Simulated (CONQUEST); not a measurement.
# PtSe2 (Sudovikovite) (P-3m1) in CONQUEST: a series of runs

Runs on PtSe2 (Sudovikovite). Level: PBE. Tasks: equation of state.

All numbers are computed with CONQUEST 1.3; they aren't measurements. Logs are shortened: lines on timing, memory, paths and dates and some standing lists are left out, and cuts for length are marked.

## Step 1: The crystal as given

Symmetry: P-3m1, No. 164, trigonal system. Conventional cell: a = 3.724 Å, b = 3.724 Å, c = 5.062 Å, α = 90.00°, β = 90.00°, γ = 120.00°. Pt (site symmetry -3m) is surrounded by 6 Se at 2.49 Å. Se (site symmetry 3m) is surrounded by 3 Pt at 2.49 Å.

## Step 2: Equation of state, PBE, 19.05 Å³/atom (volume scaled by 0.94)

Input file Conquest_input:

```
IO.Title PtSe2
IO.Coordinates coords.dat
IO.FractionalAtomicCoords T
IO.Iprint 2
IO.Iprint_init 1
General.NumberOfSpecies 2
General.PseudopotentialType hamann
AtomMove.TypeOfRun static
AtomMove.FullStress T
Grid.PointsAlongX 36
Grid.PointsAlongY 48
Grid.PointsAlongZ 64
DM.SolutionMethod diagon
Diag.MPMesh T
Diag.GammaCentred T
Diag.MPMeshX 7
Diag.MPMeshY 5
Diag.MPMeshZ 4
Diag.kT 0.00183747
minE.SCTolerance 1e-6
SC.MaxIters 100
IO.AtomChargeOutput T
%block ChemicalSpeciesLabel
1 195.080 Pt
2 78.960 Se
%endblock
```

Input file coords.dat:

```
    6.8936805927     0.0000000000     0.0000000000
    0.0000000000     9.3705185713     0.0000000000
    0.0000000000     0.0000000000    11.9402050368
6
  0.0000000000   0.0000000000   0.0000000000 1 T T T
  0.5000000000   0.0000000000   0.5000000000 1 T T T
  0.0000000000   0.7500000000   0.3333333330 2 T T T
  0.5000000000   0.7500000000   0.8333333330 2 T T T
  0.0000000000   0.2500000000   0.6666666670 2 T T T
  0.5000000000   0.2500000000   0.1666666670 2 T T T
```

Potentials or basis: PseudoDojo NC PBE, SZP, grid of 36 × 48 × 64 points.

Run with:

```sh
> Conquest
```

Standard output:

```text
Simulation cell dimensions:     6.8937 a0 x     9.3705 a0 x    11.9402 a0

      Atomic coordinates (a0)
         Atom         X         Y         Z  Species
            1    0.0000    0.0000    0.0000        1
            2    3.4468    0.0000    5.9701        1
            3    0.0000    7.0279    3.9801        2
            4    3.4468    7.0279    9.9502        2
            5    0.0000    2.3426    7.9601        2
            6    3.4468    2.3426    1.9900        2

         Monkhorst-Pack mesh:   7 x   5 x   4 gamma-centred
        This calculation includes non-local pseudopotentials,
         with a maximum core radius of      7.29280361

    Job title: PtSe2
    Job to be run: static calculation

[... 5 lines left out ...]
      Using Fermi-Dirac smearing

    Integration grid size:     36 x   48 x   64

    Integration grid spacing:  0.191 a0 x 0.195 a0 x 0.187 a0

    Number of species:  2
    --------------------------------------------------------
    |   #  mass (au)  Charge (e)  SF Rad (a0)  NSF  Label  |
    --------------------------------------------------------
    |   1    195.080      18.000        7.614   13  Pt     |
    |   2     78.960      16.000        6.637   14  Se     |
    --------------------------------------------------------
          SCF tolerance:                 0.00000100
          SCF iterations:               100

    The functional used will be GGA PBE96

           radial cut-off to be used is taken to be max PAO cut-off radius for this species:    7.292804

           greatest ang. mom. for making density from PAOs:  2

           radial cut-off to be used is taken to be max PAO cut-off radius for this species:    6.366323

           greatest ang. mom. for making density from PAOs:  2
    Minimum blocs/proc is     1728. Maximum blocs/proc is     1728
    set_atom_dens: In set_atomic_density, electrons :     100.000000000000
 matrix_size & matrix_size_padH =           82          82

    Screened ion int: energy:    -571.515566503495 Ha

    new_SC_potl: Starting.  Tolerance:  0.10000E-05

    PulayMixSC: Starting Pulay mixing, A_up =  0.500 A_dn =  0.500
    PulayMixSC: Spin non-polarised calculation.
          Harris-Foulkes Energy            :      -746.112899203514303 Ha
          GroundState Energy (E-(1/2)TS)   :      -746.112903886030495 Ha
          Free Energy (E-TS)               :      -746.112908568546572 Ha
          DFT Total Energy                 :      -745.863772585783295 Ha
          Total number of electrons        :        99.999999999996547
    PulayMixSC: Pulay iteration     1 residual:              0.24626E-02
          Harris-Foulkes Energy            :      -746.116560488539221 Ha
          GroundState Energy (E-(1/2)TS)   :      -746.116817458566175 Ha
          Free Energy (E-TS)               :      -746.117074428593014 Ha
          DFT Total Energy                 :      -745.834671184313947 Ha
          Total number of electrons        :       100.000034559130171
    PulayMixSC: Pulay iteration     2 residual:              0.15620E-02
          Harris-Foulkes Energy            :      -746.052510898987748 Ha
          GroundState Energy (E-(1/2)TS)   :      -746.052590986983432 Ha
          Free Energy (E-TS)               :      -746.052671074979116 Ha
          DFT Total Energy                 :      -746.022120115484086 Ha
          Total number of electrons        :       100.000046012504029
    PulayMixSC: Pulay iteration     3 residual:              0.82677E-03
          Harris-Foulkes Energy            :      -746.044541139947569 Ha
          GroundState Energy (E-(1/2)TS)   :      -746.044742821464638 Ha
          Free Energy (E-TS)               :      -746.044944502981707 Ha
          DFT Total Energy                 :      -746.044353329076330 Ha
          Total number of electrons        :       100.000067251201500
    PulayMixSC: Pulay iteration     4 residual:              0.49864E-04
          Harris-Foulkes Energy            :      -746.044499210448635 Ha
          GroundState Energy (E-(1/2)TS)   :      -746.044692473413079 Ha
          Free Energy (E-TS)               :      -746.044885736377410 Ha
          DFT Total Energy                 :      -746.044488251069197 Ha
          Total number of electrons        :       100.000067395437682
    PulayMixSC: Pulay iteration     5 residual:              0.14915E-04
          Harris-Foulkes Energy            :      -746.044490202998531 Ha
          GroundState Energy (E-(1/2)TS)   :      -746.044685744076446 Ha
          Free Energy (E-TS)               :      -746.044881285154247 Ha
          DFT Total Energy                 :      -746.044490010851405 Ha
          Total number of electrons        :       100.000069522726619
    PulayMixSC: Pulay iteration     6 residual:              0.16724E-05
          Harris-Foulkes Energy            :      -746.044491030672361 Ha
          GroundState Energy (E-(1/2)TS)   :      -746.044686192289305 Ha
          Free Energy (E-TS)               :      -746.044881353906248 Ha
          DFT Total Energy                 :      -746.044490985918742 Ha
          Total number of electrons        :       100.000069567931362
    PulayMixSC: Pulay iteration     7 residual:              0.77011E-06
    PulayMixSC: Reached SCF tolerance of  0.77011E-06 after      7 iterations
      | Number of electrons      =       100.000070
      |* band energy as 2Tr[K.H] =      -135.584178658344683 Ha
      |  screened ion-ion energy =      -571.515566503495279 Ha
      |  Ha correction           =         3.286007513321280 Ha
      |  XC correction           =       -42.230810392053336 Ha
      | GS Energy as E-(1/2)TS   =      -746.044686192289305 Ha
      | Free Energy as E-TS      =      -746.044881353906248 Ha
      |* Harris-Foulkes energy   =      -746.044491030672361 Ha
      |* DFT total energy        =      -746.044490985918742 Ha
      |  estimated accuracy      =        -0.000000044753619 Ha

    force: Forces on atoms (Ha/a0)
    force:  Atom   X              Y              Z
    force:     1  -0.0000000000   0.0000000000  -0.0000000000
    force:     2  -0.0000000000   0.0000000000   0.0000000000
    force:     3   0.0000000000  -0.0495026715  -0.0001754135
    force:     4  -0.0000000000  -0.0495026715  -0.0001754135
    force:     5   0.0000000000   0.0495026715   0.0001754135
    force:     6  -0.0000000000   0.0495026715   0.0001754135

    force: Maximum force :        0.04950267(Ha/a0) on atom         3 in y direction
    force: Force Residual:        0.04041902 Ha/a0
    force: Total stress:        -27.69133633     0.00000000     0.00000000 GPa
                             0.00000000   -20.37476453     0.01215812
                             0.00000000     0.01215812   -26.85001793
    force: Average pressure:     24.97203960 GPa

    force: Finished force
    get_E_and_F: Change in energy during last step of electronic optimisation: -0.82767E-06

    BIBLIOGRAPHY: Please consider citing the following references in the conquest.bib file

    CONQUEST:         Bowler2002pt, Miyazaki2004, Nakata2020
    Basis:            Bowler2019
    DM:               Bowler:2006xr
    Pseudopotentials: Hamann2013, Bowler2019
    XC functional:    Perdew1996
```

Wall time 50 s (1 thread of Intel Xeon Platinum 8375C at 2.90GHz (Ice Lake), shared host); peak memory 0.69 GiB.

Results:

| Property | Result |
| --- | --- |
| Free energy | -20300.9154 eV |
| Pressure | 25.0 GPa |
| Largest force | 2.546 eV/Å |
| Band gap on the k mesh | none (metal or under the smearing width) |
| Mulliken charges | Pt +0.16; Se -0.08 e |

Caveat: the atomic basis is small; Mulliken charges move with the basis; the basis of atomic orbitals isn't converged, which shifts pressures, moduli and gaps; forces of over 1 eV/Å show positions far from the minimum, so gaps and moduli don't describe the material at rest.

## Step 3: Equation of state, PBE, 19.45 Å³/atom (volume scaled by 0.96)

Conquest_input is that of step 2.

coords.dat: that of step 2 with these lines changed.

```diff
@@ -1,4 +1,4 @@
-    6.8936805927     0.0000000000     0.0000000000
-    0.0000000000     9.3705185713     0.0000000000
-    0.0000000000     0.0000000000    11.9402050368
+    6.9422292385     0.0000000000     0.0000000000
+    0.0000000000     9.4365103130     0.0000000000
+    0.0000000000     0.0000000000    12.0242937583
 6
```

Potentials or basis: PseudoDojo NC PBE, SZP, grid of 36 × 48 × 64 points.

Run with:

```sh
> Conquest
```

It took 50 s on 1 thread of Intel Xeon Platinum 8375C at 2.90GHz (Ice Lake), shared host; peak memory 0.69 GiB.

The run converged. Its results:

| Property | Result |
| --- | --- |
| Free energy | -20301.2570 eV |
| Pressure | 20.1 GPa |
| Largest force | 2.174 eV/Å |
| Band gap on the k mesh | none (metal or under the smearing width) |
| Mulliken charges | Pt +0.15; Se -0.08 e |

Caveat: the atomic basis is small; Mulliken charges move with the basis; the basis of atomic orbitals isn't converged, which shifts pressures, moduli and gaps; forces of over 1 eV/Å show positions far from the minimum, so gaps and moduli don't describe the material at rest.

## Step 4: Equation of state, PBE, 19.86 Å³/atom (volume scaled by 0.98)

Conquest_input is that of step 3.

coords.dat: that of step 3 with these lines changed.

```diff
@@ -1,4 +1,4 @@
-    6.9422292385     0.0000000000     0.0000000000
-    0.0000000000     9.4365103130     0.0000000000
-    0.0000000000     0.0000000000    12.0242937583
+    6.9901081945     0.0000000000     0.0000000000
+    0.0000000000     9.5015917511     0.0000000000
+    0.0000000000     0.0000000000    12.1072225426
 6
```

Run with:

```sh
> Conquest
```

Wall time 46 s (1 thread of Intel Xeon Platinum 8375C at 2.90GHz (Ice Lake), shared host); peak memory 0.67 GiB.

The run converged. Its results:

| Item | Value |
| --- | --- |
| Free energy | -20301.5329 eV |
| Pressure | 16.2 GPa |
| Largest force | 1.833 eV/Å |
| Band gap on the k mesh | none (metal or under the smearing width) |
| Mulliken charges | Pt +0.14; Se -0.07 e |

Caveat: the atomic basis is small; Mulliken charges move with the basis; the basis of atomic orbitals isn't converged, which shifts pressures, moduli and gaps; forces of over 1 eV/Å show positions far from the minimum, so gaps and moduli don't describe the material at rest.

## Step 5: Equation of state, PBE, 20.27 Å³/atom

Conquest_input is that of step 4.

coords.dat: that of step 4 with these lines changed.

```diff
@@ -1,4 +1,4 @@
-    6.9901081945     0.0000000000     0.0000000000
-    0.0000000000     9.5015917511     0.0000000000
-    0.0000000000     0.0000000000    12.1072225426
+    7.0373400881     0.0000000000     0.0000000000
+    0.0000000000     9.5657936429     0.0000000000
+    0.0000000000     0.0000000000    12.1890305820
 6
```

Run with:

```sh
> Conquest
```

Run time: 46 s. Hardware: 1 thread of Intel Xeon Platinum 8375C at 2.90GHz (Ice Lake), shared host; peak memory 0.64 GiB.

The run converged. Its results:

```
Free energy            : -20301.7529 eV
Pressure               : 13.0 GPa
Largest force          : 1.520 eV/Å
Band gap on the k mesh : none (metal or under the smearing width)
Mulliken charges       : Pt +0.13; Se -0.06 e
```

Caveat: the atomic basis is small; Mulliken charges move with the basis; the basis of atomic orbitals isn't converged, which shifts pressures, moduli and gaps; forces of over 1 eV/Å show positions far from the minimum, so gaps and moduli don't describe the material at rest.

## Step 6: Equation of state, PBE, 20.67 Å³/atom (volume scaled by 1.02)

Conquest_input is that of step 5.

coords.dat: that of step 5 with these lines changed.

```diff
@@ -1,4 +1,4 @@
-    7.0373400881     0.0000000000     0.0000000000
-    0.0000000000     9.5657936429     0.0000000000
-    0.0000000000     0.0000000000    12.1890305820
+    7.0839463476     0.0000000000     0.0000000000
+    0.0000000000     9.6291451159     0.0000000000
+    0.0000000000     0.0000000000    12.2697549914
 6
```

Potentials or basis: PseudoDojo NC PBE, SZP, grid of 36 × 48 × 64 points.

Run with:

```sh
> Conquest
```

Run time: 60 s. Hardware: 1 thread of Intel Xeon Platinum 8375C at 2.90GHz (Ice Lake), shared host; peak memory 0.64 GiB.

Results (log left out):

```yaml
Free_energy: -20301.9277 eV
Pressure: 10.1 GPa
Largest_force: 1.225 eV/Å
Band_gap_on_the_k_mesh: none (metal or under the smearing width)
Mulliken_charges: Pt +0.12; Se -0.06 e
```

Caveat: the atomic basis is small; Mulliken charges move with the basis; the basis of atomic orbitals isn't converged, which shifts pressures, moduli and gaps; forces of over 1 eV/Å show positions far from the minimum, so gaps and moduli don't describe the material at rest.

## Step 7: Equation of state, PBE, 21.08 Å³/atom (volume scaled by 1.04)

Conquest_input is that of step 6.

coords.dat: that of step 6 with these lines changed.

```diff
@@ -1,4 +1,4 @@
-    7.0839463476     0.0000000000     0.0000000000
-    0.0000000000     9.6291451159     0.0000000000
-    0.0000000000     0.0000000000    12.2697549914
+    7.1299472881     0.0000000000     0.0000000000
+    0.0000000000     9.6916737842     0.0000000000
+    0.0000000000     0.0000000000    12.3494309576
 6
```

Run with:

```sh
> Conquest
```

Wall time 50 s (1 thread of Intel Xeon Platinum 8375C at 2.90GHz (Ice Lake), shared host); peak memory 0.64 GiB.

It converged, with:

```
Free energy            : -20302.0571 eV
Pressure               : 7.0 GPa
Largest force          : 0.956 eV/Å
Band gap on the k mesh : none (metal or under the smearing width)
Mulliken charges       : Pt +0.10; Se -0.05 e
```

Caveat: the atomic basis is small; Mulliken charges move with the basis; the basis of atomic orbitals isn't converged, which shifts pressures, moduli and gaps.

## Step 8: Equation of state, PBE, 21.48 Å³/atom (volume scaled by 1.06)

Conquest_input is that of step 7.

coords.dat: that of step 7 with these lines changed.

```diff
@@ -1,4 +1,4 @@
-    7.1299472881     0.0000000000     0.0000000000
-    0.0000000000     9.6916737842     0.0000000000
-    0.0000000000     0.0000000000    12.3494309576
+    7.1753621896     0.0000000000     0.0000000000
+    0.0000000000     9.7534058549     0.0000000000
+    0.0000000000     0.0000000000    12.4280918743
 6
```

Run with:

```sh
> Conquest
```

Wall time 49 s (1 thread of Intel Xeon Platinum 8375C at 2.90GHz (Ice Lake), shared host); peak memory 0.62 GiB.

It converged, with:

```
Free energy            : -20302.1429 eV
Pressure               : 4.3 GPa
Largest force          : 0.709 eV/Å
Band gap on the k mesh : none (metal or under the smearing width)
Mulliken charges       : Pt +0.10; Se -0.05 e
```

Caveat: the atomic basis is small; Mulliken charges move with the basis; the basis of atomic orbitals isn't converged, which shifts pressures, moduli and gaps.

## Step 9: Equation of state, PBE

Potentials or basis: PseudoDojo NC PBE, SZP, grid of 36 × 48 × 64 points.

No new run: the results of the series are fitted here.

What came out:

- Equilibrium volume: 22.38 Å³/atom (rough: see the caveat)
- Bulk modulus at fixed shape and positions: 102 GPa (rough)

Energy against volume, from the lowest point:
| volume (Å³/atom) | energy (meV/atom) |
| --- | --- |
| 19.049 | 204.59 |
| 19.455 | 147.66 |
| 19.860 | 101.67 |
| 20.265 | 65.01 |
| 20.671 | 35.88 |
| 21.076 | 14.31 |
| 21.481 | 0.00 |

Caveat: the minimum lies near or beyond the end of the volumes run; the atomic basis is small; the cell was scaled at fixed shape and fractional positions, which overstates the stiffness of a crystal with free parameters, most of all of layers and chains; the basis of atomic orbitals isn't converged, which shifts pressures, moduli and gaps.
